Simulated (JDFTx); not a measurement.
Runs of JDFTx 1.7.0 (patched build) on SiC (Moissanite 3C). It takes space group F-43m (No. 216, cubic). Conventional cell: a = 4.358 Å, b = 4.358 Å, c = 4.358 Å, α = 90.00°, β = 90.00°, γ = 90.00°. Si (site symmetry -43m) has 4 C at 1.89 Å as nearest neighbours. C (site symmetry -43m) has 4 Si at 1.89 Å as nearest neighbours. 

```csv
task,level,potentials or basis,k mesh,cutoff (eV),band ratio of the Davidson solver,max SCF steps,SCF threshold on the energy,solver of the electrons,further solve for the empty bands,mesh quality,gap on the mesh (eV),pressure (GPa)
single point,LDA,PseudoDojo-SR-LDA-0.4.1-standard with smoothed tails,10 × 10 × 10,1116,-,100,1e-09 Ha,scf,yes,not flagged,1.33,-4.9
single point,HSE06,PseudoDojo-SR-PBE-0.5-standard with smoothed tails,4 × 4 × 4,1116,-,100,1e-07 Ha,scf,yes,coarse,(c),0.5
single point,PBEsol,PseudoDojo-SR-PBEsol-0.4.1-standard with smoothed tails,10 × 10 × 10,1116,-,100,1e-09 Ha,scf,yes,not flagged,(b),-0.1
single point,r2SCAN,SG15-PBE-1.2 with smoothed tails,10 × 10 × 10,1361,-,100,1e-09 Ha,scf,yes,not flagged,(a),1.2
```

Alike in all rows: no spin polarisation; cell as given; smearing fermi-dirac 0.05 eV.

Question: Fill in the values left out.

Answer: (a) 1.72; (b) 1.24; (c) 2.20.

Caveats: some runs use coarse meshes; the empty levels aren't tightly converged (some runs); the potentials were made for another functional, which shifts forces and pressure (some runs); this program's HSE differs a little from the usual definition (some runs); the hybrid runs on potentials with a model core (some runs).

A k mesh can miss the band edges.

Wall time of the runs with 2 atoms in the input: LDA single point, 29 s; PBEsol single point, 30 s; r2SCAN single point, 1.8 min; HSE06 single point, 13 min. They ran on one thread of AMD EPYC 7R43 (Zen 3). Launch command: `jdftx -c 1 -i SiC.in -o SiC.out`. This isn't a like-for-like benchmark. The hosts were shared with other jobs, which can slow a run.
